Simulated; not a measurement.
**FeSi2 (P4/mmm): other levels of theory at one geometry**

An exercise on one series of results from a longer session: the logs are not shown, and one member is left open.

Method: DFT at several levels, plane waves, PAW.

1 further run of the same task is left out (it didn't finish). Runs told in other sessions of the task aren't counted.

## The system as given

The structure is tetragonal, space group P4/mmm (No. 123). Conventional cell: a = 2.703 Å, b = 2.703 Å, c = 5.140 Å, α = 90.00°, β = 90.00°, γ = 90.00°. Around Fe (site symmetry 4/mmm) lie 8 Si at 2.37 Å and 4 Fe at 2.70 Å. Around Si (site symmetry 4mm) lie 1 Si at 2.34 Å and 4 Fe at 2.37 Å.

As a file:

```xyz
3
Lattice="2.7031 0.0000 0.0000 0.0000 2.7031 0.0000 0.0000 0.0000 5.1395" Properties=species:S:1:pos:R:3 pbc="T T T"
Fe    0.0000    0.0000    0.0000
Si    1.3516    1.3516    1.3995
Si    1.3516    1.3516    3.7400
```

This cell comes from an earlier session at PBE: 12.518 Å³/atom at 0.00 GPa, on a 12×12×8 mesh, no gap, spin moments in the atoms' spheres Fe 0.07 μB.

Levels to run: PBE+SOC, moments along [001]; r²SCAN; PBEsol; LDA. Hardware: 4 threads of Arm Neoverse V1, shared host.

Set-up of the first run:

input.yaml reads:

```yaml
crystal:
  lattice:
    - [2.7031027843, 0.0, 0.0]
    - [0.0, 2.7031027843, 0.0]
    - [0.0, 0.0, 5.13952317]
  atoms:
    - { symbol: Fe, position: [0.0, 0.0, 0.0], spin: 2.5, spin_axis: [0.0, 0.0, 1.0] }
    - { symbol: Si, position: [0.5, 0.5, 0.2722963831] }
    - { symbol: Si, position: [0.5, 0.5, 0.7277036169] }
basis:
  ecutwfc: 420
  ecutrho_ratio: 4
kpoints:
  mp_grid: { grid: [12, 12, 8] }
hamiltonian:
  xc: pbe
scf:
  occupations: { method: gaussian, width: 0.05 }
output:
  forces: true
  stress: true
  eigenvalues: true
  populations: true
  dos: { projected: true, de: 0.02 }
  write_density: true
  write_potential: true
  elf: true
  volumetric_format: npy
magnetization:
  noncollinear: true
  spin_orbit: true
```

Started as:

```console
> dft run input.yaml --threads 4 --pin off --max-ram 7168MiB --backend cpu --events-out ev --progress --plain --runs-dir out
```

Steps of the session up to this table: PBE+SOC, moments along [001]; r²SCAN; PBEsol; LDA.

One table of the session follows, with a row left open; its other results are not shown here.

```
                       level  pressure (GPa)  largest spin moment (μB)
                         PBE             0.0                      0.07
                         LDA            -9.2                      0.00
                      PBEsol               ?                         ?
PBE+SOC, moments along [001]             0.0                      0.07
                      r²SCAN            -4.6                      0.19
```

Q: Estimate the row for PBEsol from the others.

**Answer.** pressure (GPa): -5.1; largest spin moment (μB): 0.05. In the column «pressure (GPa)» it lies between LDA (-9.2) and r²SCAN (-4.6).

The pressure runs from -9.2 GPa (LDA) to 0.0 GPa (PBE+SOC, moments along [001]); a negative pressure means that level wants a smaller cell, a positive one a larger cell. Total energies of different levels have different zeros and can't be compared.

Caveats from the session: Warnings in the runs' records: seeded moment not kept, stress scf threshold loose, stability check not made.

Run times: 5 timed runs behind this (inputs of 3 atoms) took 5.3 to 44 s of wall time each (median 15 s), on 4 threads of Arm Neoverse V1. For example: PBEsol single point, 5.3 s; LDA single point, 5.5 s; r2SCAN single point, 15 s; PBE single point with spin-orbit coupling, 44 s. The times give a sense of scale, and aren't a controlled comparison. The machines were shared, so the times are rough. The program was a development build.
